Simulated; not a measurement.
**What strain does to LiTaO3 (R3c)**

LiTaO3 (R3c) from a database structure, relaxed with r2SCAN in a plane-wave code. Space group R3c (No. 161), trigonal; conventional cell a = 5.137 Å, c = 13.800 Å, 10.51 Å³ an atom. Li is surrounded by 6 O at 2.04–2.28 Å; Ta is surrounded by 6 O at 1.91–2.07 Å; O is surrounded by 2 Ta at 1.91–2.07 Å and 2 Li at 2.04–2.28 Å.

The axes x, y and z are those of this cell:
```xyz
10
Lattice="2.5683 1.4828 4.6001 -2.5683 1.4828 4.6001 0.0000 -2.9656 4.6001" Properties=species:S:1:pos:R:3 pbc="T T T"
Li    0.0000    0.0000    9.8981
Li    0.0000    0.0000    2.9980
Ta    0.0000    0.0000    0.0040
Ta    0.0000    0.0000    6.9041
O     1.0037    1.3190    5.9537
O     1.5646   -0.1638    8.2538
O    -0.6405    1.4368    8.2538
O    -0.9241   -1.2731    8.2538
O     0.6405   -1.5287    5.9537
O    -1.6442    0.2097    5.9537
```

Unstrained: With PBE the valence top lies at k = (0.146, 0.146, 0.177) and the conduction bottom at Γ, 3.916 eV higher; the smallest vertical gap, at Γ, is 3.941 eV. With r2SCAN the valence top lies at k = (0.146, 0.146, 0.177) and the conduction bottom at Γ, 4.355 eV higher; the smallest vertical gap, at Γ, is 4.381 eV. The HSE06 gap is indirect, 5.422 eV (k = (0.146, 0.146, 0.177) to Γ), below the direct gap of 5.447 eV at Γ. Meshes: PBE 6×6×6, r2SCAN 6×6×6, HSE06 4×4×4. Strains are changes of length per length. After each strain the atoms were relaxed again with r2SCAN in this cell and within any symmetry left, so distortions that break it or need a larger cell weren't tested; points keep the names that they have in the unstrained zone. No spin polarisation and no zero-point or thermal motion.

Changes of the least gap in eV (an overlap counts as a negative gap):

| strain | volume change (%) | space group | PBE | r2SCAN | HSE06 | energy rise, r2SCAN (meV/atom) |
| --- | --- | --- | --- | --- | --- | --- |
| uniaxial -3.0 % along z | -3.0 | R3c | +0.121 | +0.124 | +0.131 | 8.7 |
| uniaxial -2.0 % along z | -2.0 | R3c | +0.080 | +0.082 | +0.087 | 3.8 |
| uniaxial -1.0 % along z | -1.0 | R3c | +0.039 | +0.041 | +0.043 | 1.0 |
| uniaxial +1.0 % along z | +1.0 | R3c | -0.032 | -0.033 | -0.035 | 0.9 |
| uniaxial +2.0 % along z | +2.0 | R3c | -0.059 | -0.062 | -0.066 | 3.6 |
| uniaxial +3.0 % along z | +3.0 | R3c | -0.081 | -0.087 | -0.092 | 8.1 |

Uniaxial -3.0 % along z, other directions held. HSE06: the gap goes from 5.422 to 5.552 eV (+0.131 eV); the edges go from (0.146, 0.146, 0.177) → Γ to (0.156, 0.156, 0.208) → (-0.062, -0.062, 0.021). Stress change with r2SCAN, compression positive: xx +2.84, yy +2.84, zz +8.94 GPa.

Uniaxial -2.0 % along z, other directions held. HSE06: the gap goes from 5.422 to 5.509 eV (+0.087 eV); the edges go from (0.146, 0.146, 0.177) → Γ to (0.156, 0.156, 0.203) → (-0.047, -0.047, 0.016). Stress change with r2SCAN, compression positive: xx +1.83, yy +1.83, zz +5.89 GPa.

Uniaxial -1.0 % along z, other directions held. HSE06: the gap goes from 5.422 to 5.465 eV (+0.043 eV). Stress change with r2SCAN, compression positive: xx +0.88, yy +0.88, zz +2.90 GPa.

Uniaxial +1.0 % along z, other directions held. HSE06: the gap goes from 5.422 to 5.386 eV (-0.035 eV). Stress change with r2SCAN, compression positive: xx -0.81, yy -0.81, zz -2.80 GPa.

Uniaxial +2.0 % along z, other directions held. HSE06: the gap goes from 5.422 to 5.356 eV (-0.066 eV); the edges go from (0.146, 0.146, 0.177) → Γ to (1/8, 0.146, 0.146) → Γ. Stress change with r2SCAN, compression positive: xx -1.56, yy -1.56, zz -5.50 GPa.

Uniaxial +3.0 % along z, other directions held. HSE06: the gap goes from 5.422 to 5.330 eV (-0.092 eV); the edges go from (0.146, 0.146, 0.177) → Γ to (-0.135, -1/8, -0.115) → Γ. Stress change with r2SCAN, compression positive: xx -2.23, yy -2.23, zz -8.09 GPa.

Spin-orbit coupling is left out, which matters wherever the heavy atoms make up the band edges.

Where an edge lies off the special points, it is a point of the mesh or the k point where a search put PBE's edge or least direct gap, reused for the other functionals, whose own edges may lie a little apart.

Coordinates of k points refer to the reciprocal vectors of the primitive cell of the runs.

The meshes of the hybrids are coarse, so their gaps aren't converged to the digits shown.

Wall-clock times with 10 atoms in the input: PBE single point (7 runs), 5.4 to 6.8 s each on 2 threads; r2SCAN single point (7 runs), 11 to 13 s each on 2 threads; HSE06 single point (7 runs), 34 to 62 s each on one NVIDIA H100 GPU, with 2 threads. They ran on 2 threads of AMD EPYC 7R13 (Zen 3), plus one NVIDIA H100 GPU for 7 of the runs. The times give a sense of scale, and aren't a controlled comparison. The hosts were shared with other jobs. The program was a development build.
